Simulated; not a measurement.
## Al2Si2H4O9 — ¹⁷O NMR of the central transition

Cell: a Materials Project structure (computed, not necessarily an observed phase), atoms as given.

Space group Cm (No. 8); a = 5.2480, b = 9.0192, c = 7.1375 Å, β = 91.84°.

```csv
site,Wyckoff,site symmetry,x,y,z
Al,4b,1,0.1766,0.1645,0.4822
Si,4b,1,0.4927,0.8293,0.8709
H5,2a,m,0.8833,0.0000,0.6457
H6,2a,m,0.3962,0.0000,0.2397
H7,4b,1,0.3358,0.3227,0.2214
O9,4b,1,0.7521,0.7554,0.9661
O11,2a,m,0.4941,0.0000,0.9485
O12,4b,1,0.4862,0.1888,0.6450
O14,2a,m,0.0677,0.0000,0.6354
O15,4b,1,0.3615,0.3080,0.3562
O17,2a,m,0.2823,0.0000,0.3446
```

One atom of each set is listed; the run and its k-mesh use a cell of 17 atoms with edges of 5.22, 5.22, 7.14 Å.

Method: Kohn–Sham DFT, r2SCAN, plane waves and PAW, scalar-relativistic, 500 eV cutoff, Γ-centred 5×5×3 k-points, Fermi–Dirac smearing 0.02 eV.

¹⁷O has I = 5/2 and Q = -25.58 mb (Pyykkö 2018); at 28.2 T its Larmor frequency is ν₀ = 162.8 MHz. Only the quadrupole interaction is simulated: positions count from each site's isotropic chemical shift, and J coupling is left out, as are shift anisotropy and dipolar coupling, which fast spinning averages.

Question: Simulate the second-order pattern (fast magic-angle spinning, Gaussian broadening 0.2 kHz) of site O14 (1 H at 0.97 Å, 2 Al at 1.94 Å).

Answer: The calculation gives C_Q = -7.81 MHz and η = 0.48, so ν_Q = 1.17 MHz and the centre of gravity lies at -14.9 ppm (-2.42 kHz).

(offset (kHz), height): (-6.145, 0), (-5.984, 0), (-5.823, 5), (-5.661, 8), (-5.500, 9), (-5.338, 9), (-5.177, 9), (-5.015, 9), (-4.854, 10), (-4.693, 12), (-4.531, 23), (-4.370, 31), (-4.208, 33), (-4.047, 35), (-3.885, 37), (-3.724, 41), (-3.562, 46), (-3.401, 58), (-3.240, 96), (-3.078, 99), (-2.917, 79), (-2.755, 72), (-2.594, 69), (-2.432, 69), (-2.271, 71), (-2.110, 75), (-1.948, 85), (-1.787, 100), (-1.625, 87), (-1.464, 71), (-1.302, 63), (-1.141, 57), (-0.980, 53), (-0.818, 50), (-0.657, 47), (-0.495, 45), (-0.334, 38), (-0.172, 14), (-0.011, 1), (0.151, 0)

At O14 V_zz points along its shortest bond, to H (within 6°).

At this cell the r2SCAN pressure is -5 GPa, so with r2SCAN the cell would shrink if it were relaxed. The entry's cell may itself be off. The largest force is 0.7 eV/Å, so the atoms aren't at the calculated equilibrium and relaxing them would move these values.

Cost: the run behind this (17 atoms in its input) needed 72 s of wall time on one thread of Arm Neoverse V1. The command was `dft run input.yaml --threads 1 --pin off --max-ram 2560MiB --backend cpu --events-out ev --progress --plain --runs-dir out`. The host was shared, so the time is rough. The program was a development build.
